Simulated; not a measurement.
B$_{2}$Ru: projected DOS by orbital

```
CELL_PARAMETERS angstrom
2.86500 0.00000 0.00000
0.00000 4.64500 0.00000
0.00000 0.00000 4.04500
ATOMIC_POSITIONS crystal
B 0.00000 0.80900 0.36100
B 0.00000 0.19100 0.36100
B 0.50000 0.30900 0.63900
B 0.50000 0.69100 0.63900
Ru 0.00000 0.00000 0.84920
Ru 0.50000 0.50000 0.15080
```

Atoms are numbered in the order listed.

The cell is COD entry 1510818, as deposited and not checked against the literature; nothing was relaxed.

Method: DFT, PBE, all-electron LAPW, scalar-relativistic.

Settings: a Γ-centred 11×7×8 k mesh, Fermi–Dirac smearing of 0.05 eV, basis error target 0.5 meV/atom, no spin polarisation.

States per eV for one atom of each kind, in 0.4 eV bins named by their centres, from the Fermi level, projected on a minimal set of Löwdin-orthogonalised atomic shells; orbitals are real harmonics on the Cartesian axes, equal curves share a column, and empty bins are left out, as is all above 6.2 eV, near the top of the computed bands.

Ru5 4d:

```
# E all dz2 dxz dyz dx2-y2 dxy
-13.1 0.01 0.01 0.00 0.00 0.00 0.00
-12.7 0.02 0.01 0.00 0.00 0.00 0.00
-12.3 0.02 0.01 0.00 0.01 0.00 0.00
-11.9 0.03 0.01 0.01 0.01 0.00 0.00
-11.5 0.05 0.02 0.01 0.02 0.00 0.01
-11.1 0.07 0.02 0.01 0.02 0.00 0.01
-10.7 0.09 0.03 0.01 0.02 0.00 0.02
-10.3 0.11 0.04 0.01 0.03 0.00 0.02
-9.9 0.13 0.06 0.01 0.03 0.01 0.02
-9.5 0.13 0.05 0.02 0.04 0.00 0.02
-9.1 0.09 0.02 0.01 0.04 0.00 0.01
-8.7 0.13 0.02 0.02 0.06 0.00 0.02
-8.3 0.27 0.05 0.06 0.09 0.01 0.06
-7.9 0.28 0.07 0.04 0.08 0.01 0.08
-7.5 0.29 0.08 0.04 0.06 0.02 0.09
-7.1 0.36 0.09 0.05 0.08 0.04 0.09
-6.7 0.46 0.10 0.05 0.10 0.09 0.13
-6.3 0.55 0.18 0.06 0.07 0.10 0.14
-5.9 0.81 0.27 0.08 0.14 0.09 0.23
-5.5 0.96 0.28 0.07 0.24 0.12 0.25
-5.1 1.21 0.32 0.11 0.35 0.18 0.24
-4.7 1.07 0.17 0.19 0.34 0.16 0.20
-4.3 1.33 0.15 0.31 0.32 0.30 0.24
-3.9 1.48 0.24 0.32 0.30 0.33 0.29
-3.5 1.33 0.22 0.38 0.15 0.35 0.23
-3.1 1.57 0.27 0.50 0.24 0.35 0.22
-2.7 0.64 0.08 0.26 0.07 0.17 0.07
-2.3 0.54 0.04 0.21 0.02 0.19 0.09
-1.9 1.01 0.07 0.39 0.03 0.33 0.18
-1.5 1.06 0.07 0.32 0.05 0.36 0.26
-1.1 0.65 0.04 0.13 0.05 0.26 0.17
-0.7 0.43 0.03 0.05 0.05 0.24 0.06
-0.3 0.38 0.04 0.07 0.04 0.19 0.04
0.1 0.45 0.08 0.12 0.08 0.14 0.03
0.5 0.83 0.19 0.16 0.21 0.22 0.05
0.9 0.89 0.28 0.11 0.20 0.24 0.06
1.3 0.77 0.28 0.13 0.20 0.09 0.07
1.7 0.52 0.11 0.11 0.13 0.09 0.08
2.1 0.41 0.04 0.12 0.11 0.06 0.08
2.5 0.44 0.05 0.13 0.11 0.05 0.10
2.9 0.31 0.05 0.05 0.08 0.03 0.10
3.3 0.26 0.06 0.03 0.07 0.02 0.09
3.7 0.26 0.08 0.01 0.04 0.01 0.11
4.1 0.05 0.01 0.00 0.01 0.00 0.03
4.5 0.23 0.05 0.01 0.10 0.01 0.06
4.9 0.32 0.07 0.01 0.12 0.01 0.10
5.3 0.28 0.07 0.01 0.07 0.01 0.12
5.7 0.23 0.06 0.01 0.04 0.00 0.12
6.1 0.11 0.03 0.01 0.02 0.00 0.05
```

B1 2p:

```
# E all pz px py
-13.5 0.01 0.00 0.00 0.00
-13.1 0.02 0.01 0.01 0.01
-12.7 0.05 0.02 0.01 0.02
-12.3 0.05 0.01 0.02 0.02
-11.9 0.07 0.01 0.03 0.03
-11.5 0.07 0.01 0.03 0.03
-11.1 0.09 0.01 0.04 0.04
-10.7 0.09 0.01 0.04 0.04
-10.3 0.09 0.01 0.04 0.05
-9.9 0.10 0.01 0.03 0.05
-9.5 0.09 0.02 0.04 0.04
-9.1 0.07 0.02 0.02 0.02
-8.7 0.10 0.03 0.04 0.03
-8.3 0.19 0.05 0.09 0.06
-7.9 0.16 0.05 0.06 0.05
-7.5 0.14 0.05 0.05 0.05
-7.1 0.21 0.07 0.05 0.08
-6.7 0.25 0.09 0.05 0.10
-6.3 0.21 0.08 0.06 0.07
-5.9 0.30 0.14 0.06 0.11
-5.5 0.33 0.15 0.07 0.11
-5.1 0.42 0.18 0.09 0.15
-4.7 0.33 0.13 0.08 0.12
-4.3 0.39 0.16 0.13 0.10
-3.9 0.43 0.18 0.16 0.10
-3.5 0.41 0.18 0.14 0.09
-3.1 0.45 0.21 0.12 0.12
-2.7 0.21 0.13 0.04 0.04
-2.3 0.09 0.04 0.02 0.03
-1.9 0.11 0.02 0.04 0.04
-1.5 0.11 0.03 0.05 0.04
-1.1 0.08 0.02 0.04 0.03
-0.7 0.06 0.01 0.02 0.03
-0.3 0.07 0.01 0.02 0.04
0.1 0.13 0.02 0.05 0.06
0.5 0.27 0.06 0.11 0.10
0.9 0.24 0.05 0.09 0.10
1.3 0.24 0.05 0.09 0.10
1.7 0.17 0.03 0.08 0.06
2.1 0.16 0.03 0.09 0.04
2.5 0.23 0.04 0.13 0.06
2.9 0.19 0.04 0.10 0.06
3.3 0.18 0.04 0.08 0.06
3.7 0.20 0.04 0.08 0.08
4.1 0.05 0.01 0.03 0.01
4.5 0.18 0.10 0.04 0.04
4.9 0.28 0.18 0.04 0.06
5.3 0.30 0.17 0.08 0.05
5.7 0.25 0.14 0.07 0.04
6.1 0.20 0.09 0.10 0.02
```

B1 2s:

```
# E all
-13.9 0.01
-13.5 0.04
-13.1 0.06
-12.7 0.10
-12.3 0.10
-11.9 0.10
-11.5 0.10
-11.1 0.11
-10.7 0.11
-10.3 0.11
-9.9 0.11
-9.5 0.10
-9.1 0.06
-8.7 0.08
-8.3 0.14
-7.9 0.11
-7.5 0.08
-7.1 0.07
-6.7 0.06
-6.3 0.04
-5.9 0.04
-5.5 0.04
-5.1 0.04
-4.7 0.04
-4.3 0.04
-3.9 0.03
-3.5 0.03
-3.1 0.03
-2.7 0.02
-2.3 0.01
-1.9 0.01
-1.5 0.01
-1.1 0.01
-0.7 0.01
0.1 0.01
0.5 0.02
0.9 0.03
1.3 0.04
1.7 0.03
2.1 0.02
2.5 0.03
2.9 0.03
3.3 0.03
3.7 0.04
4.1 0.01
4.5 0.10
4.9 0.14
5.3 0.14
5.7 0.12
6.1 0.07
```

Ru5 5s:

```
# E all
-13.9 0.01
-13.5 0.05
-13.1 0.06
-12.7 0.07
-12.3 0.05
-11.9 0.04
-11.5 0.03
-11.1 0.03
-10.7 0.02
-10.3 0.02
-9.9 0.01
-9.5 0.01
-9.1 0.02
-8.7 0.02
-8.3 0.03
-7.9 0.03
-7.5 0.03
-7.1 0.05
-6.7 0.05
-6.3 0.04
-5.9 0.05
-5.5 0.04
-5.1 0.03
-4.7 0.02
-4.3 0.03
-3.9 0.02
-3.5 0.02
-3.1 0.03
-2.7 0.01
0.1 0.01
0.5 0.01
0.9 0.02
1.3 0.01
1.7 0.01
2.1 0.01
2.5 0.01
2.9 0.01
3.3 0.01
3.7 0.02
4.5 0.03
4.9 0.05
5.3 0.04
5.7 0.04
6.1 0.02
```

Timing: the run behind this (6 atoms in its input) took 37 s (wall time) on 2 threads (processor not recorded). The program was a development build.
